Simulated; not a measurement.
# Si: levels along high-symmetry lines

```yaml
crystal:
  lattice:
    - [0.00000, 2.72185, 2.72185]
    - [2.72185, 0.00000, 2.72185]
    - [2.72185, 2.72185, 0.00000]
  atoms:
    - { symbol: Si, position: [0.75000, 0.75000, 0.75000] }
    - { symbol: Si, position: [0.50000, 0.50000, 0.50000] }
```

Atom numbers follow the list: Si1, Si2.

The conventional cell has a = 5.444 Å, b = 5.444 Å, c = 5.444 Å, α = 90.00°, β = 90.00°, γ = 90.00°. Si (atom 1) is surrounded by 4 Si at 2.36 Å.

Structure from Materials Project entry mp-149 (possibly hypothetical), not relaxed further.

Theory: DFT, r2SCAN, all-electron LAPW, scalar-relativistic.

Settings: a Γ-centred 10×10×10 k mesh, Fermi–Dirac smearing of 0.02 eV, basis error target 0.5 meV/atom, no spin polarisation.

Points in fractions of the reciprocal vectors of this cell: Γ (0, 0, 0), X (0.5, 0, 0.5), U (0.625, 0.25, 0.625), K (0.375, 0.375, 0.75), L (0.5, 0.5, 0.5), W (0.5, 0.25, 0.75). The path joins them by straight lines in the order Γ–X–U–K–Γ–L–W–X; legs that retrace an earlier one aren't tabulated. Energies are in eV from the top of the valence band.

Question: Is there a gap, and where are the band edges?

Answer: 0.78 eV, indirect from Γ to the line Γ–X (0.5, 0, 0.5).

Question: List the levels between -20 and 2.5 eV at the symmetry points.

Answer: 
Γ: -12.49, 0.00 (×3)
X: -8.14 (×2), -3.00 (×2), 0.92 (×2)
U: -8.58, -7.52, -4.46, -2.55, 1.43
K: -8.58, -7.52, -4.46, -2.55, 1.43
L: -10.05, -7.24, -1.27 (×2), 1.85
W: -7.97 (×2), -4.00 (×2)

Kohn–Sham gaps of semilocal functionals usually fall short of measured ones.

Time and hardware: the run behind this (2 atoms in its input) took 8.1 s of wall time on one thread (processor not recorded). The program was a development build.
